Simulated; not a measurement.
**RbBiS2: a faulty run and its cure**

The input below was meant for crystalline RbBiS2, with PBE, plane waves and PAW.

```yaml
crystal:
  lattice:
    - [2.0777462497, 1.1995873565, 7.7138507883]
    - [-2.0777462497, 1.1995873565, 7.7138507883]
    - [0.0, -2.3991747131, 7.7138507883]
  atoms:
    - { symbol: Rb, position: [0.5, 0.5, 0.5] }
    - { symbol: Bi, position: [0.0, 0.0, 0.0] }
    - { symbol: S, position: [0.73384964, 0.73384964, 0.73384964] }
    - { symbol: S, position: [0.26615036, 0.26615036, 0.26615036] }
basis:
  ecutwfc: 420
kpoints:
  mp_grid: { grid: [9, 9, 9] }
hamiltonian:
  xc: hse
scf:
  occupations: { method: gaussian, width: 0.02 }
output:
  forces: true
  stress: true
  eigenvalues: true
```

Output, shortened:

```text
Error: YAML parse error: error: line 16 column 7: hamiltonian.xc: unknown variant `hse`, expected one of `lda`, `lda-pw`, `pw92`, `pbe`, `pbesol`, `rpbe`, `revpbe`, `blyp`, `pbe0`, `revpbe0`, `b3lyp`, `b3lyp5`, `hse06`, `wpbeh`, `hiss`, `lc_wpbe`, `cam_b3lyp`, `hf`, `r2scan`, `r2scanh`, `r2scan0`, `r2scan50`
  --> <input>:16:7
   |
14 |   mp_grid: { grid: [9, 9, 9] }
15 | hamiltonian:
16 |   xc: hse
   |       ^ hamiltonian.xc: unknown variant `hse`, expected one of `lda`, `lda-pw`, `pw92`, `pbe`, `pbesol`, `rpbe`, `revpbe`, `blyp`, `pbe0`, `revpbe0`, `b3lyp`, `b3lyp5`, `hse06`, `wpbeh`, `hiss`, `lc_wpbe`, `cam_b3lyp`, `hf`, `r2scan`, `r2scanh`, `r2scan0`, `r2scan50`
17 | scf:
18 |   occupations: { method: gaussian, width: 0.02 }
   |
```

Problem. What is wrong, and how is it cured?

Solution. The fault is a functional's name that the program doesn't know. The name isn't in the program's list. The cure is a listed name.

Mended input, as a difference:

```diff
 hamiltonian:
-  xc: hse
+  xc: pbe
```

Result of the mended run: a pressure of 1.01 GPa, a largest force of 0.092 eV/Å, a gap on the mesh of 1.39 eV.